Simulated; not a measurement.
Band table of NaCNO

```
CELL_PARAMETERS angstrom
1.83629 1.06018 5.06487
-1.83629 1.06018 5.06487
0.00000 -2.12037 5.06487
ATOMIC_POSITIONS crystal
Na 0.50524 0.50524 0.50524
C 0.00078 0.00078 0.00078
N 0.92220 0.92220 0.92220
O 0.08178 0.08178 0.08178
```

Atoms are numbered in the order listed.

The cell is the one relaxed in the Materials Project (mp-546500), not relaxed further here; entries there can be hypothetical.

Theory: DFT, PBEsol, all-electron LAPW, scalar-relativistic.

Sampling and basis: a Γ-centred 8×8×8 k mesh, Fermi–Dirac smearing of 0.01 eV, basis error target 1 meV/atom, no spin polarisation.

Path points, in fractions of the reciprocal vectors: Γ (0.000, 0.000, 0.000), T (-0.500, -0.500, -0.500), H2 (-0.500, -0.196, -0.804), H0 (-0.196, 0.196, -0.500), L (0.000, 0.000, -0.500), S0 (0.000, 0.348, -0.348), S2 (-0.348, 0.000, -0.652), F (-0.500, 0.000, -0.500). Levels in eV from the valence-band top; bands 6 to 18, counted from the lowest band of the run. The gap is 4.36 eV, indirect from T (-0.5, -0.5, -0.5) to Γ.

```
# k(1/Å) point b6 b7 b8 b9 b10 b11 b12 b13 b14 b15 b16 b17 b18
0.000 Γ -20.87 -20.77 -20.77 -20.37 -15.70 -6.66 -3.88 -3.88 -3.07 -0.17 -0.17 4.36 7.91
0.124 - -20.87 -20.77 -20.77 -20.37 -15.70 -6.63 -3.88 -3.88 -3.11 -0.15 -0.15 4.42 7.87
0.248 - -20.88 -20.77 -20.77 -20.36 -15.71 -6.56 -3.90 -3.90 -3.24 -0.11 -0.11 4.59 7.79
0.372 - -20.89 -20.77 -20.77 -20.34 -15.73 -6.46 -3.91 -3.91 -3.39 -0.06 -0.06 4.82 7.68
0.496 - -20.90 -20.77 -20.77 -20.33 -15.74 -6.37 -3.93 -3.93 -3.52 -0.02 -0.02 5.02 7.60
0.620 T -20.90 -20.77 -20.77 -20.33 -15.74 -6.34 -3.93 -3.93 -3.57 0.00 0.00 5.10 7.57
0.828 - -20.90 -20.78 -20.77 -20.32 -15.73 -6.33 -4.04 -3.95 -3.53 -0.12 -0.02 5.37 7.44
1.037 - -20.88 -20.80 -20.78 -20.31 -15.69 -6.31 -4.29 -4.02 -3.44 -0.39 -0.10 6.03 7.29
1.245 - -20.87 -20.81 -20.78 -20.30 -15.64 -6.28 -4.52 -4.14 -3.31 -0.69 -0.22 6.55 7.30
1.453 - -20.86 -20.81 -20.79 -20.29 -15.61 -6.28 -4.64 -4.30 -3.16 -0.88 -0.38 6.66 7.06
1.661 H2 -20.86 -20.81 -20.80 -20.28 -15.59 -6.29 -4.60 -4.50 -3.05 -0.89 -0.56 6.73 6.86
1.751 - -20.86 -20.81 -20.81 -20.28 -15.59 -6.29 -4.58 -4.52 -3.04 -0.89 -0.58 6.68 6.91
1.840 - -20.86 -20.81 -20.81 -20.28 -15.59 -6.29 -4.57 -4.54 -3.03 -0.89 -0.59 6.65 6.95
1.930 - -20.86 -20.81 -20.81 -20.28 -15.59 -6.29 -4.57 -4.54 -3.03 -0.89 -0.59 6.65 6.95
2.020 - -20.86 -20.81 -20.81 -20.28 -15.59 -6.29 -4.58 -4.52 -3.04 -0.89 -0.58 6.68 6.91
2.109 H0 -20.86 -20.81 -20.80 -20.28 -15.59 -6.29 -4.60 -4.50 -3.05 -0.89 -0.56 6.73 6.86
2.243 - -20.86 -20.81 -20.81 -20.28 -15.59 -6.30 -4.62 -4.49 -3.01 -0.81 -0.67 6.56 7.04
2.377 - -20.87 -20.81 -20.80 -20.28 -15.59 -6.32 -4.74 -4.35 -2.99 -0.76 -0.67 6.38 7.27
2.511 - -20.88 -20.81 -20.79 -20.28 -15.60 -6.34 -4.82 -4.21 -2.98 -0.83 -0.52 6.24 7.50
2.645 - -20.88 -20.81 -20.78 -20.28 -15.60 -6.35 -4.88 -4.11 -2.99 -0.88 -0.41 6.15 7.67
2.779 L -20.89 -20.81 -20.78 -20.28 -15.60 -6.35 -4.90 -4.07 -2.99 -0.89 -0.36 6.12 7.69
2.981 - -20.88 -20.81 -20.78 -20.29 -15.61 -6.38 -4.81 -4.05 -2.99 -0.84 -0.35 6.24 7.24
3.183 - -20.87 -20.81 -20.78 -20.31 -15.64 -6.46 -4.58 -4.01 -3.01 -0.68 -0.30 6.18 6.72
3.385 - -20.87 -20.80 -20.78 -20.34 -15.67 -6.56 -4.27 -3.95 -3.03 -0.45 -0.24 5.30 7.17
3.587 - -20.87 -20.78 -20.77 -20.36 -15.69 -6.63 -3.99 -3.90 -3.06 -0.25 -0.19 4.62 7.67
3.789 Γ -20.87 -20.77 -20.77 -20.37 -15.70 -6.66 -3.88 -3.88 -3.07 -0.17 -0.17 4.36 7.91
4.027 - -20.87 -20.78 -20.77 -20.36 -15.69 -6.62 -4.04 -3.91 -3.05 -0.29 -0.19 4.72 7.60
4.265 - -20.86 -20.80 -20.78 -20.33 -15.65 -6.53 -4.36 -4.00 -3.00 -0.56 -0.28 5.64 7.06
4.503 - -20.87 -20.81 -20.79 -20.30 -15.61 -6.42 -4.63 -4.16 -2.97 -0.76 -0.44 6.47 7.06
4.741 - -20.86 -20.81 -20.80 -20.28 -15.59 -6.34 -4.70 -4.36 -2.98 -0.77 -0.66 6.44 7.24
4.979 S0 -20.86 -20.81 -20.81 -20.28 -15.59 -6.29 -4.57 -4.54 -3.02 -0.89 -0.59 6.64 6.96
5.064 - -20.86 -20.81 -20.81 -20.28 -15.59 -6.30 -4.57 -4.55 -3.02 -0.87 -0.60 6.63 6.96
5.148 - -20.86 -20.81 -20.81 -20.28 -15.59 -6.30 -4.57 -4.54 -3.02 -0.86 -0.62 6.64 6.96
5.233 - -20.86 -20.81 -20.81 -20.28 -15.59 -6.30 -4.57 -4.54 -3.02 -0.86 -0.62 6.64 6.96
5.317 - -20.86 -20.81 -20.81 -20.28 -15.59 -6.30 -4.57 -4.55 -3.02 -0.87 -0.60 6.63 6.96
5.402 S2 -20.86 -20.81 -20.81 -20.28 -15.59 -6.29 -4.57 -4.54 -3.02 -0.89 -0.59 6.64 6.96
5.506 - -20.86 -20.81 -20.80 -20.29 -15.59 -6.29 -4.65 -4.43 -3.05 -0.98 -0.48 6.77 6.88
5.610 - -20.86 -20.81 -20.80 -20.29 -15.59 -6.29 -4.72 -4.31 -3.07 -1.06 -0.37 6.75 6.98
5.714 - -20.86 -20.81 -20.79 -20.30 -15.60 -6.29 -4.77 -4.21 -3.09 -1.11 -0.27 6.68 7.13
5.818 - -20.86 -20.81 -20.78 -20.30 -15.60 -6.29 -4.80 -4.14 -3.10 -1.15 -0.21 6.64 7.24
5.922 F -20.87 -20.81 -20.78 -20.30 -15.60 -6.29 -4.81 -4.12 -3.11 -1.16 -0.18 6.63 7.28
```

The run behind this (4 atoms in its input) took 3.2 min of wall time on one thread of Arm Neoverse V1, with a peak memory of 2.8 GiB. Command: `dft run input.yaml --threads 1 --pin off --max-ram 4096MiB --backend cpu --events-out ev --progress --plain --runs-dir out`. The host was shared with other jobs. The program was a development build.
